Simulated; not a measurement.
# Computed properties of EuCd

```xyz
2
Lattice="3.9169 0.0000 0.0000 0.0000 3.9169 0.0000 0.0000 0.0000 3.9169" Properties=species:S:1:pos:R:3 pbc="T T T"
Eu    1.9584    1.9584    1.9584
Cd    0.0000    0.0000    0.0000
```

Atom numbers follow the list: Eu1, Cd2.

Structure from Materials Project entry mp-580236 (possibly hypothetical), not relaxed further.

Where the f shell is localised, expect the real compound to differ from this run without U.

The magnetic state is the one reached from the start moments; no search over orders was made, so it needn't be the ground state.

Spin–orbit coupling is left out, though it moves levels of the heavy atoms by tenths of an eV or more.

Levels of theory: DFT, LDA, all-electron LAPW, scalar-relativistic; DFT, LDA, PAW with the program's default frozen-core files, scalar-relativistic.

For LAPW: a Γ-centred 11×11×11 k mesh, Fermi–Dirac smearing of 0.05 eV, basis error target 0.25 meV/atom, spin-polarised from start moments Eu1 7 μB. PAW takes a cutoff of 420 eV at this cell (files made with PBE, cores remade for this functional). The runs share mesh, smearing and spin set-up. Values come from LAPW unless marked.

```json
{
  "Moment of the cell": "7.04 μB",
  "Pressure at this cell": "-3.87 GPa",
  "Band gap": "none: bands cross the Fermi level, a metal",
  "Löwdin charges (with 0.25 e of the cell spilling out of the atomic basis, so their sizes and signs hang on that basis)": "Eu1 -0.74, Cd2 0.99 e",
  "Volume per atom": "30.05 Å³"
}
```

Question: Bader charges (from the PAW run): what does the calculation give?

Answer: Eu1 +0.98, Cd2 -0.98 e.

Question: Moments in the spheres: what does the calculation give?

Answer: Eu1 6.91, Cd2 0.03 μB.

Question: Predict this quantity. Density of states at the Fermi level (0.2 eV bin).

Answer: 1.66 states/eV per cell.

Time and hardware: of two timed runs behind this (inputs of 2 atoms), the shorter took 32 s of wall time and the longer 99 s, on one thread (processor not recorded). The program was a development build.
